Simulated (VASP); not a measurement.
The system is CaNi2.

```
Ni Ca
1.0
     0.00000    3.56266    3.56266
     3.56266    0.00000    3.56266
     3.56266    3.56266    0.00000
Ni Ca
4 2
Direct
  0.12500 0.12500 0.62500
  0.12500 0.62500 0.12500
  0.62500 0.12500 0.12500
  0.12500 0.12500 0.12500
  0.75000 0.75000 0.75000
  0.50000 0.50000 0.50000
```

The cell is a database's computed one.

```yaml
Program: VASP 6.6.1
Task: relaxation of cell and atoms
Functional: RPBE
Dispersion: D3(BJ)
Potentials_or_basis: VASP PAW PBE potentials, release 64 (Ni, Ca_sv)
Cutoff: 600 eV
k_mesh: 7 × 7 × 7
Occupations: fermi-dirac, width 0.05 eV
Spin: collinear spin, ferromagnetic start
Starting_moments: "[1.0, 1.0, 1.0, 1.0, 0.0, 0.0] μB"
```

At the start: pressure -21.1 GPa; volume 15.07 Å³/atom.

Where does the relaxation end?

Over 6 steps the energy falls by 197.0 meV/atom and the volume is 12.52 Å³/atom (-16.9 %); space group Fd-3m (No. 227, to 0.05 Å); moment 0.00 μB per cell.

The path:
```csv
step,energy change (eV),largest force (eV/Å),pressure (GPa),volume (Å³)
1,0.0000,0.0000,-21.13,90.44
2,-0.6120,0.0000,24.31,66.83
3,-1.1819,0.0000,-0.29,75.26
4,-1.1819,0.0000,0.32,74.97
5,-1.1820,0.0000,-0.21,75.22
6,-1.1821,0.0000,0.01,75.12
```

Final structure:
```yaml
crystal:
  lattice:
    - [0.00000, 3.34891, 3.34891]
    - [3.34891, 0.00000, 3.34891]
    - [3.34891, 3.34891, 0.00000]
  atoms:
    - { symbol: Ni, position: [0.12500, 0.12500, 0.62500] }
    - { symbol: Ni, position: [0.12500, 0.62500, 0.12500] }
    - { symbol: Ni, position: [0.62500, 0.12500, 0.12500] }
    - { symbol: Ni, position: [0.12500, 0.12500, 0.12500] }
    - { symbol: Ca, position: [0.75000, 0.75000, 0.75000] }
    - { symbol: Ca, position: [0.50000, 0.50000, 0.50000] }
```

Caveat: the volume moved by over 15 % at a fixed basis, so the end points are rough; the PAW data sets were made with another functional, which shifts forces and pressure a little; pairwise dispersion overbinds metals, which lowers pressure and volume.

Run time: the RPBE+D3(BJ) cell relaxation behind this (6 atoms in its input) took 10 min (wall time) on one MPI rank of AMD EPYC 9R45 (Zen 5). Launch command: `mpirun -np 1 vasp_std > vasp.out`. The host was shared with other jobs, which can slow a run.
